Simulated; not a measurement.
A run of the program:

Contents of input.yaml:

```yaml
crystal:
  lattice:
    - [2.9980550308, 1.7309278791, 5.9617363935]
    - [-2.9980550308, 1.7309278791, 5.9617363935]
    - [0.0, -3.4618557582, 5.9617363935]
  atoms:
    - { symbol: Cr, position: [0.33346941, 0.33346941, 0.33346941], spin: 3.0 }
    - { symbol: Cr, position: [0.66653059, 0.66653059, 0.66653059], spin: 3.0 }
    - { symbol: Cl, position: [0.92562468, 0.2810078, 0.56934592] }
    - { symbol: Cl, position: [0.43065408, 0.07437532, 0.7189922] }
    - { symbol: Cl, position: [0.07437532, 0.7189922, 0.43065408] }
    - { symbol: Cl, position: [0.2810078, 0.56934592, 0.92562468] }
    - { symbol: Cl, position: [0.7189922, 0.43065408, 0.07437532] }
    - { symbol: Cl, position: [0.56934592, 0.92562468, 0.2810078] }
hamiltonian:
  xc: pbesol
  pseudopotentials: { kind: paw }
  hubbard: { sites: [{ species: Cr, l: d, u_eff: 8.0 }] }
magnetization:
  spin_polarized: true
kpoints:
  mp_grid: { grid: [6, 6, 6] }
scf:
  occupations: { method: fermi_dirac, width: 0.05 }
  n_extra_bands: 20
output:
  forces: true
  stress: true
  eigenvalues: true
  dos: { projected: true, de: 0.05, nscf_kmesh: { grid: [9, 9, 9] } }
  write_density: true
  write_potential: true
  elf: true
  volumetric_format: npy
```

Potentials or basis: built-in PAW.

Launch:

```console
$ dft run input.yaml --threads 4 --pin off --max-ram 11264MiB --backend cpu --events-out ev --progress --plain --runs-dir out
```

Hardware: 4 threads of Arm Neoverse V2 (shared host).

**Question.** Estimate the wall time of this run.

**Answer.** Wall time 83 s on 4 threads of Arm Neoverse V2, with other jobs on the host, peak memory 1.8 GiB. Counts: scf iterations 27, plane waves 3601, k points 40, bands 55.
